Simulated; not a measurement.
AlGaN2: the gap under strain

AlGaN2, P-4m2, a = 3.168 Å, c = 4.463 Å. The structure is a Materials Project entry; whether it is the stable form wasn't checked. The program: PBE, PAW, 420 eV, Γ-centred 8×8×6 mesh on 4 atoms, Gaussian smearing 0.02 eV; no spin polarisation. Series: strain along c alone, the other axes held, atoms relaxed; x is the strain in per cent. The gap is sought over the whole zone.

```
x (%) gap y (eV)
 -6.0       3.152
 -4.0       2.983
 -2.0           ?
  0.0       2.645
  2.0       2.476
  4.0       2.303
  6.0       2.128
```

Problem. Fit y = E0 + c1 x + c2 x² to the other rows, give the deformation potential for this strain, and predict the missing gap.

Solution. Least squares on the rows shown. y = 2.6458 − 0.085207 x − 0.00016310 x². The deformation potential is 100 c1 = -8.52 eV per unit strain. At x = -2.0 the fit asked for gives 2.816 eV. The run gave 2.814 eV, so the fit is 0.002 eV too high, a small miss on the scale of the series.

Semilocal functionals give gaps under the measured ones; changes of the gap mostly carry over better.

Cost: 14 of the runs behind this (inputs of 4 atoms) took 2 to 36 s of wall time each (median 23 s), on one thread of Intel Xeon 6975P-C (Granite Rapids) or Intel Xeon at 2.5 GHz (Skylake/Cascade Lake). The hosts were shared, and the program was a development build.
